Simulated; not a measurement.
Write the native input for the program that does the following.

```yaml
Task: band structure
Functional: PBEsol
Potentials_or_basis: built-in PAW
Cutoff: "420 eV (not typed: the program's choice for these potentials)"
k_mesh: 7 × 7 × 7
Occupations: fermi-dirac, width 0.05 eV
Spin: spin-orbit coupling, no magnetisation
Path: "[[\"G\", \"X\", \"M\", \"G\", \"R\", \"X\"], [\"M\", \"R\"]]"
Points_for_each_segment_of_the_path: 14
```

Crystal: TiPd3.

```xyz
4
Lattice="3.8200 0.0000 0.0000 0.0000 3.8200 0.0000 0.0000 0.0000 3.8200" Properties=species:S:1:pos:R:3 pbc="T T T"
Pd    1.9100    1.9100    0.0000
Pd    1.9100    0.0000    1.9100
Pd    0.0000    1.9100    1.9100
Ti    0.0000    0.0000    0.0000
```

One way to write it, as run:

input.yaml

```yaml
crystal:
  lattice:
    - [3.82, 0.0, 0.0]
    - [0.0, 3.82, 0.0]
    - [0.0, 0.0, 3.82]
  atoms:
    - { symbol: Pd, position: [0.5, 0.5, 0.0] }
    - { symbol: Pd, position: [0.5, 0.0, 0.5] }
    - { symbol: Pd, position: [0.0, 0.5, 0.5] }
    - { symbol: Ti, position: [0.0, 0.0, 0.0] }
hamiltonian:
  xc: pbesol
  pseudopotentials: { kind: paw_fr }
magnetization:
  noncollinear: true
  spin_orbit: true
kpoints:
  mp_grid: { grid: [7, 7, 7] }
  band_path:
    path:
      - [[0.0, 0.0, 0.0], [0.0, 0.5, 0.0], [0.5, 0.5, 0.0], [0.0, 0.0, 0.0], [0.5, 0.5, 0.5], [0.0, 0.5, 0.0]]
      - [[0.5, 0.5, 0.0], [0.5, 0.5, 0.5]]
    npoints: 14
scf:
  occupations: { method: fermi_dirac, width: 0.05 }
  n_extra_bands: 10
output:
  forces: true
  stress: true
  eigenvalues: true
  fatbands: false
  write_density: true
  write_potential: true
  elf: true
  volumetric_format: npy
```

Potentials or basis: built-in PAW.

Launch:

```sh
$ dft run input.yaml --threads 2 --pin off --max-ram 5632MiB --backend cpu --events-out ev --progress --plain --runs-dir out
```

Results of the run:

- Pressure: 8.4 GPa
- Band gap on the k mesh: none (metal or under the smearing width)

Caveat: the PAW data sets come from PBE, with cores solved anew for the run's functional, which leaves a small shift of forces and pressure.

It took 31 s on 2 threads of AMD EPYC 7R13 Processor (Zen 3) (shared host), peak memory 0.78 GiB.
